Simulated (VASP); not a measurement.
CaCl2:

```
CELL_PARAMETERS angstrom
6.40524 0.00000 0.00000
0.00000 6.40524 0.00000
0.00000 0.00000 4.18433
ATOMIC_POSITIONS crystal
Ca 0.00000 0.00000 0.00000
Ca 0.50000 0.50000 0.50000
Cl 0.19680 0.80320 0.50000
Cl 0.30320 0.30320 0.00000
Cl 0.80320 0.19680 0.50000
Cl 0.69680 0.69680 0.00000
```

The cell comes from a database or a generator and needn't be the stable form of this composition.

| Quantity | Value |
| --- | --- |
| Program | VASP 6.6.1 |
| Task | relaxation of cell and atoms |
| Functional | BLYP |
| Dispersion | D3(BJ) |
| Potentials or basis | VASP PAW PBE potentials, release 64 (Ca_sv, Cl) |
| Cutoff | 600 eV |
| k mesh | 4 × 4 × 7 |
| Occupations | fermi-dirac, width 0.05 eV |
| Spin | no spin polarisation |

At the start: pressure -0.9 GPa; volume 28.61 Å³/atom.

Question: How do energy, volume and symmetry change on relaxing?

Answer: Over 6 steps the energy falls by 2.6 meV/atom and the volume is 27.82 Å³/atom (-2.8 %); space group P4_2/mnm (No. 136, to 0.05 Å).

The path:
| step | energy change (eV) | largest force (eV/Å) | pressure (GPa) | volume (Å³) |
| --- | --- | --- | --- | --- |
| 1 | 0.0000 | 0.0438 | -0.94 | 171.67 |
| 2 | -0.0141 | 0.0569 | -0.09 | 167.52 |
| 3 | -0.0143 | 0.0589 | 0.05 | 166.93 |
| 4 | -0.0143 | 0.0583 | 0.03 | 167.02 |
| 5 | -0.0152 | 0.0315 | 0.01 | 166.98 |
| 6 | -0.0155 | 0.0030 | 0.00 | 166.93 |

Final structure:
```yaml
crystal:
  lattice:
    - [6.33047, 0.00000, 0.00000]
    - [0.00000, 6.33047, 0.00000]
    - [0.00000, 0.00000, 4.16541]
  atoms:
    - { symbol: Ca, position: [0.00000, 0.00000, 0.00000] }
    - { symbol: Ca, position: [0.50000, 0.50000, 0.50000] }
    - { symbol: Cl, position: [0.19772, 0.80228, 0.50000] }
    - { symbol: Cl, position: [0.30228, 0.30228, 0.00000] }
    - { symbol: Cl, position: [0.80228, 0.19772, 0.50000] }
    - { symbol: Cl, position: [0.69772, 0.69772, 0.00000] }
```

Caveat: the PAW data sets were made with another functional, which shifts forces and pressure a little.

The BLYP+D3(BJ) cell relaxation behind this (6 atoms in its input) took 17 min of wall time on one MPI rank of Intel Xeon Platinum 8259CL (Skylake/Cascade Lake). The command was `mpirun -np 1 vasp_std > vasp.out`. The host was shared with other jobs, which can slow a run.
